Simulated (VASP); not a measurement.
# HgS (Fm-3m) in VASP: further runs

Aim: see how the results for HgS move with the level of theory and the settings. Levels: PBEsol, PBE. Tasks: equation of state.

Program: VASP 6.6.1. These are calculated values, not measurements. Logs are shortened: lines on timing, memory, paths and dates and some standing lists are left out, and cuts for length are marked.

### Step 1. Starting point

Symmetry: Fm-3m, No. 225, cubic system. Conventional cell: a = 5.582 Å, b = 5.582 Å, c = 5.582 Å, α = 90.00°, β = 90.00°, γ = 90.00°. Around Hg (site symmetry m-3m) lie 6 S at 2.79 Å. S (site symmetry m-3m) has 6 Hg at 2.79 Å as nearest neighbours.

Measurements of this composition are mostly on another form, of space group No. 152.

### Step 2. Equation of state, PBEsol, 20.43 Å³/atom (volume scaled by 0.94)

Contents of INCAR:

```
PREC     = Accurate       # precision mode
ENCUT    = 520            # plane-wave cutoff, eV
EDIFF    = 1E-7           # SCF threshold, eV
ISMEAR   = -1             # smearing method
SIGMA    = 0.05           # smearing width, eV
LREAL    = False          # projectors in reciprocal space
LASPH    = True           # aspherical terms in the spheres
NELM     = 100            # most SCF steps
ALGO     = Normal         # electronic algorithm
ISIF     = 2              # what is computed and relaxed
LWAVE    = False          # write WAVECAR
LCHARG   = False          # write CHGCAR
GGA      = PS             # functional
NBANDS   = 16             # bands
```

Contents of KPOINTS:

```
regular mesh
0
Gamma
  8 8 8
```

Contents of POSCAR:

```
HgS
1.0
    0.0000000000      2.7337946267      2.7337946267
    2.7337946267      0.0000000000      2.7337946267
    2.7337946267      2.7337946267      0.0000000000
Hg S
1 1
Direct
    0.0000000000      0.0000000000      0.0000000000
    0.5000000000      0.5000000000      0.5000000000
```

Potentials or basis: VASP PAW PBE potentials, release 64 (Hg, S).

Launch:

```sh
cat potpaw_PBE.64/Hg/POTCAR potpaw_PBE.64/S/POTCAR > POTCAR
mpirun -np 1 vasp_std > vasp.out
```

OUTCAR:

```text
PREC = Accurate
   ENCUT = 520
   EDIFF = 1E-7
   ISMEAR = -1
   LREAL = False
   LASPH = True
   NELM = 100
   ISIF = 2
   GGA = PS

 Found     29 irreducible k-points:

 Following reciprocal coordinates:
            Coordinates               Weight
  0.000000  0.000000  0.000000      1.000000
  0.125000  0.000000  0.000000      8.000000
  0.250000  0.000000  0.000000      8.000000
  0.375000  0.000000  0.000000      8.000000
  0.500000  0.000000  0.000000      4.000000
  0.125000  0.125000  0.000000      6.000000
   k-points           NKPTS =     29   k-points in BZ     NKDIM =     29   number of bands    NBANDS=     16
   number of dos      NEDOS =    301   number of ions     NIONS =      2
   total plane-waves  NPLWV =  27000
   dimension x,y,z NGX =    30 NGY =   30 NGZ =   30
   dimension x,y,z NGXF=    60 NGYF=   60 NGZF=   60
   ions per type =               1   1
   NGX,Y,Z   is equivalent  to a cutoff of  12.90, 12.90, 12.90 a.u.
   NGXF,Y,Z  is equivalent  to a cutoff of  25.80, 25.80, 25.80 a.u.
 SYSTEM =  unknown system
   PREC   = accura    normal or accurate (medium, high low for compatibility)
   ISTART =      0    job   : 0-new  1-cont  2-samecut
   ICHARG =      2    charge: 1-file 2-atom 10-const
   ISPIN  =      1    spin polarized calculation?
   LNONCOLLINEAR =      F non collinear calculations
   LSORBIT =      F    spin-orbit coupling
   LASPH  =      T    aspherical Exc in radial PAW
   ENCUT  =  520.0 eV  38.22 Ry    6.18 a.u.   7.19  7.19  7.19*2*pi/ulx,y,z
   NELM   =    100;   NELMIN=  2; NELMDL= -5     # of ELM steps
   EDIFF  = 0.1E-06   stopping-criterion for ELM
   LREAL  =      F    real-space projection
   EDIFFG = 0.1E-05   stopping-criterion for IOM
   NSW    =      0    number of steps for IOM
   IBRION =     -1    ionic relax: 0-MD 1-quasi-New 2-CG
   NFREE  =      0    steps in history (QN), initial steepest desc. (CG)
   ISIF   =      2    stress and relaxation
   ISYM   =      2    0-nonsym 1-usesym 2-fastsym
   POTIM  = 0.5000    time-step for ionic-motion
   TEBEG  =    0.0;   TEEND  =   0.0 temperature during run
   PSTRESS=    0.0 pullay stress
   NELECT =      18.0000    total number of electrons
   NUPDOWN=      -1.0000    fix difference up-down
   EMIN   =  10.00;   EMAX   =-10.00  energy-range for DOS
   EFERMI =   0.00;   METHOD = LEGACY
   ISMEAR =    -1;   SIGMA  =   0.05  broadening in eV -4-tet -1-fermi 0-gaus
   EFERMI_NEDOS =   21; number of points for ismear=-14 and -15
   IALGO  =     38    algorithm
   IMIX   =      4    mixing-type and parameters
     AMIX     =   0.40;   BMIX     =  1.00
     AMIX_MAG =   1.60;   BMIX_MAG =  1.00
  volume/ion in A,a.u.               =      20.43       137.88
  Fermi-wavevector in a.u.,A,eV,Ry     =   1.245632  2.353903 21.110790  1.551599
  Thomas-Fermi vector in A             =   2.379846
   LORBIT       =      0    0 simple, 1 ext, 2 COOP (PROOUT), +10 PAW based schemes
   GGA     = PS    functional components
   LHFCALC =     F    Hartree Fock is set to
   AEXX    =    0.0000 exact exchange contribution
   IVDW    =     0    specifies the selected vdW correction
   LEPSILON=     F    determine dielectric tensor
   LRPA    =     F    only Hartree local field effects (RPA)
 non-spin polarized calculation
  energy-cutoff  :      520.00
  volume of cell :       40.86
 maximum number of plane-waves:      1124
 NGX is ok and might be reduce to    30
   NGX = 15   NGY = 15   NGZ = 15

 number of electron      18.0000000 magnetization

 Free energy of the ion-electron system (eV)
  ---------------------------------------------------
  ext. energy  EPLUGINS =         0.00000000
  ---------------------------------------------------
  free energy    TOTEN  =        -5.05028573 eV

  energy without entropy =       -5.04189953  energy(sigma->0) =       -5.04609263

 E-fermi :   3.7102     XC(G=0): -10.8276

 val. band max:        3.6607473410   @ k =  -0.2500   0.1250   0.0000
 cond. band min:       3.7445607229   @ k =  -0.3750   0.1250   0.0000
 fundamental gap:      0.0838133820
 Fermi energy:         3.7102424814

 k-point     1 :       0.0000    0.0000    0.0000
  band No.  band energies     occupation
      1      -9.9735      2.00000
      2      -2.7342      2.00000
      3      -2.7342      2.00000
      4      -2.7342      2.00000
      5      -2.7324      2.00000
      6      -2.7324      2.00000
      7       2.2826      2.00000
      8       2.2826      2.00000
      9       2.2826      2.00000
     10       2.9006      2.00000
     11      13.2431      0.00000
     12      13.2431      0.00000
     13      13.2431      0.00000
     14      14.2705      0.00000
     15      14.8752      0.00000
     16      14.8752      0.00000

 k-point     2 :       0.1250    0.0000    0.0000
  band No.  band energies     occupation
      1      -9.8221      2.00000
      2      -2.8472      2.00000
      3      -2.8472      2.00000
      4      -2.7852      2.00000
      5      -2.6799      2.00000
      6      -2.6799      2.00000
      7       0.8068      2.00000
      8       2.4998      2.00000
      9       2.4998      2.00000
     10       4.4359      0.00000
     11      11.5519      0.00000
     12      12.6217      0.00000
     13      12.6217      0.00000
     14      14.1638      0.00000
     15      14.1638      0.00000
     16      14.2949      0.00000

 k-point     3 :       0.2500    0.0000    0.0000
  band No.  band energies     occupation
      1      -9.4111      2.00000
      2      -3.0962      2.00000
      3      -3.0962      2.00000
      4      -3.0268      2.00000
      5      -2.5454      2.00000
      6      -2.5454      2.00000
      7      -0.5599      2.00000
      8       3.0260      2.00000
      9       3.0260      2.00000
     10       5.9601      0.00000
     11       9.7209      0.00000
     12      10.9588      0.00000
     13      10.9588      0.00000
     14      14.1853      0.00000
     15      14.6095      0.00000
     16      14.6095      0.00000

 k-point     4 :       0.3750    0.0000    0.0000
  band No.  band energies     occupation
      1      -8.9030      2.00000
      2      -3.5667      2.00000
      3      -3.3159      2.00000
      4      -3.3159      2.00000
      5      -2.4051      2.00000
      6      -2.4051      2.00000
      7      -1.2303      2.00000
      8       3.5866      1.84447
      9       3.5866      1.84447
     10       6.6350      0.00000
     11       8.8412      0.00000
     12       9.6335      0.00000
     13       9.6335      0.00000
     14      14.9206      0.00000
     15      15.5023      0.00000
     16      15.5023      0.00000

 k-point     5 :       0.5000    0.0000    0.0000
  band No.  band energies     occupation
      1      -8.6457      2.00000
      2      -3.9043      2.00000
      3      -3.4002      2.00000
      4      -3.4002      2.00000
      5      -2.3451      2.00000
      6      -2.3451      2.00000
      7      -1.3754      2.00000
      8       3.8431      0.13099
      9       3.8431      0.13099
     10       6.6023      0.00000
     11       8.7882      0.00000
     12       9.1181      0.00000
     13       9.1181      0.00000
     14      15.9149      0.00000
     15      16.0685      0.00000
     16      16.0685      0.00000

 k-point     6 :       0.1250    0.1250    0.0000
  band No.  band energies     occupation
      1      -9.7789      2.00000
      2      -2.9951      2.00000
      3      -2.7803      2.00000
      4      -2.7033      2.00000
      5      -2.6940      2.00000
      6      -2.6940      2.00000
      7       1.0310      2.00000
      8       2.1635      2.00000
      9       2.1635      2.00000
     10       4.9601      0.00000
     11      11.3950      0.00000
     12      12.0258      0.00000
     13      12.5775      0.00000
     14      12.5775      0.00000
     15      16.1334      0.00000
     16      16.3034      0.00000

 [... further k-points ...]

------------------------ aborting loop because EDIFF is reached ----------------------------------------

  FORCE on cell =-STRESS in cart. coord.  units (eV):
  Direction    XX          YY          ZZ          XY          YZ          ZX
  --------------------------------------------------------------------------------------
  -------------------------------------------------------------------------------------
  Total       -0.0581467     -0.0581467     -0.0581467     -0.0000000      0.0000000     -0.0000000
  in kB       -2.2798592     -2.2798592     -2.2798592     -0.0000000      0.0000000     -0.0000000
  external PRESSURE =      -2.2798592 kB  Pullay stress =       0.0000000 kB

 VOLUME and BASIS-vectors are now :
 -----------------------------------------------------------------------------
  energy-cutoff  :      520.00
  volume of cell :       40.86
      direct lattice vectors                 reciprocal lattice vectors
     0.000000000  2.733794627  2.733794627    -0.182895963  0.182895963  0.182895963
     2.733794627  0.000000000  2.733794627     0.182895963 -0.182895963  0.182895963
     2.733794627  2.733794627  0.000000000     0.182895963  0.182895963 -0.182895963

 POSITION                                       TOTAL-FORCE (eV/Angst)
 -----------------------------------------------------------------------------------
      0.00000      0.00000      0.00000         0.000000      0.000000      0.000000
      2.73379      2.73379      2.73379        -0.000000     -0.000000     -0.000000
 -----------------------------------------------------------------------------------
    total drift:                               -0.000000      0.000000      0.000000

  FREE ENERGIE OF THE ION-ELECTRON SYSTEM (eV)
  ---------------------------------------------------
  free  energy   TOTEN  =        -5.0502857334 eV

  energy  without entropy=       -5.0418995344  energy(sigma->0) =       -5.04609263
```

Run time: 9.4 s. Hardware: 1 thread of Intel Xeon 6975P-C (Granite Rapids), shared host; peak memory 0.17 GiB.

What came out:

- Free energy: -5.0503 eV
- Pressure: -0.2 GPa
- Band gap on the k mesh: none (metal or under the smearing width)

Caveat: the PAW data sets were made with another functional, which shifts forces and pressure a little.

### Step 3. Equation of state, PBEsol, 20.87 Å³/atom (volume scaled by 0.96)

INCAR is that of step 2.

KPOINTS is that of step 2.

Contents of POSCAR:

```
HgS
1.0
    0.0000000000      2.7530473358      2.7530473358
    2.7530473358      0.0000000000      2.7530473358
    2.7530473358      2.7530473358      0.0000000000
Hg S
1 1
Direct
    0.0000000000      0.0000000000      0.0000000000
    0.5000000000      0.5000000000      0.5000000000
```

Potentials or basis: VASP PAW PBE potentials, release 64 (Hg, S).

Launch:

```sh
cat potpaw_PBE.64/Hg/POTCAR potpaw_PBE.64/S/POTCAR > POTCAR
mpirun -np 1 vasp_std > vasp.out
```

Wall time 9.8 s (1 thread of Intel Xeon 6975P-C (Granite Rapids), shared host); peak memory 0.17 GiB.

It converged, with:

- Free energy: -5.0450 eV
- Pressure: -1.9 GPa
- Band gap on the k mesh: none (metal or under the smearing width)

Caveat: the PAW data sets were made with another functional, which shifts forces and pressure a little.

### Step 4. Equation of state, PBEsol, 21.30 Å³/atom (volume scaled by 0.98)

INCAR is that of step 3.

KPOINTS is that of step 3.

Contents of POSCAR:

```
HgS
1.0
    0.0000000000      2.7720344692      2.7720344692
    2.7720344692      0.0000000000      2.7720344692
    2.7720344692      2.7720344692      0.0000000000
Hg S
1 1
Direct
    0.0000000000      0.0000000000      0.0000000000
    0.5000000000      0.5000000000      0.5000000000
```

Launch:

```sh
cat potpaw_PBE.64/Hg/POTCAR potpaw_PBE.64/S/POTCAR > POTCAR
mpirun -np 1 vasp_std > vasp.out
```

It took 9.7 s on 1 thread of Intel Xeon 6975P-C (Granite Rapids), shared host; peak memory 0.17 GiB.

The run converged. Its results:

- Free energy: -5.0315 eV
- Pressure: -3.3 GPa
- Band gap on the k mesh: none (metal or under the smearing width)

Caveat: the PAW data sets were made with another functional, which shifts forces and pressure a little.

(Continued in part 2 of 2.)
